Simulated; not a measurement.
Structure: CaO2H2 (started from an entry of an open crystallographic database) with hydrogen sites as listed, at its r2SCAN+rVV10 minimum. It is trigonal, P-3m1 (No. 164); conventional cell a = 3.568 Å, c = 4.763 Å, 10.50 Å³ an atom. Ca is surrounded by 6 O at 2.36 Å; H is surrounded by 1 O at 0.96 Å; O is surrounded by 1 H at 0.96 Å and 3 Ca at 2.36 Å.

```xyz
5
Lattice="3.5677 0.0000 0.0000 -1.7838 3.0897 0.0000 0.0000 0.0000 4.7629" Properties=species:S:1:pos:R:3 pbc="T T T"
Ca    0.0000    0.0000    0.0000
H     0.0000    2.0598    2.6552
H     1.7838    1.0299    2.1077
O     0.0000    2.0598    3.6187
O     1.7838    1.0299    1.1442
```

The questions ask for values computed with a PAW code on this geometry. (Simulation; spin polarisation is off.)

Given (12×12×6 mesh): With LDA the gap is 4.10 eV and direct, at Γ.

Question: What does PBE give for the gap (12×12×6 mesh)?

Answer: PBE gives a direct gap of 4.40 eV at Γ. The gap differs by +0.30 eV from LDA's.

Question: Estimate the gap with r2SCANh on 6×6×4.

Answer: With r2SCANh the gap is 5.89 eV and direct, at Γ. The gap differs by +1.79 eV from LDA's.

Question: What does PBE0 give for the gap (6×6×4 mesh)?

Answer: The PBE0 gap is direct at Γ: 6.87 eV. The gap differs by +2.77 eV from LDA's.

Question: Order these levels by the gap that they give, smallest first.
A. HSE06
B. PBE
C. r2SCAN
D. LDA
E. PBE0
F. DDH-PBE0
G. r2SCANh

Answer: D (4.10 eV), B (4.40 eV), C (5.00 eV), G (5.89 eV), A (6.13 eV), E (6.87 eV), F (8.05 eV).

Question: Roughly how does the cost of the LDA run (12×12×6) compare with r2SCAN's (12×12×6)?

Answer: About 0.5 times as much (12 core-seconds against 25 core-seconds, on 4 threads of Intel(R) Xeon(R) Processor @ 2.50GHz (Skylake/Cascade Lake), on a shared host).

Question: What are ε∞ and the Born charges with PBE?

Answer: ε∞: 2.80 along x and y, 2.58 along z. Born charges, averaged over directions: Ca +2.30, H +0.37, O -1.52 e.

Question: Going by these computed values, what does each step up buy?

Answer: r2SCAN covers 35 % of the step from PBE to HSE06, while HSE06 needs about 8 times r2SCAN's cost (on a coarser mesh). Among these functionals the gap stays direct.

The meshes of the hybrids are coarse, so their gaps aren't converged to the digits shown.
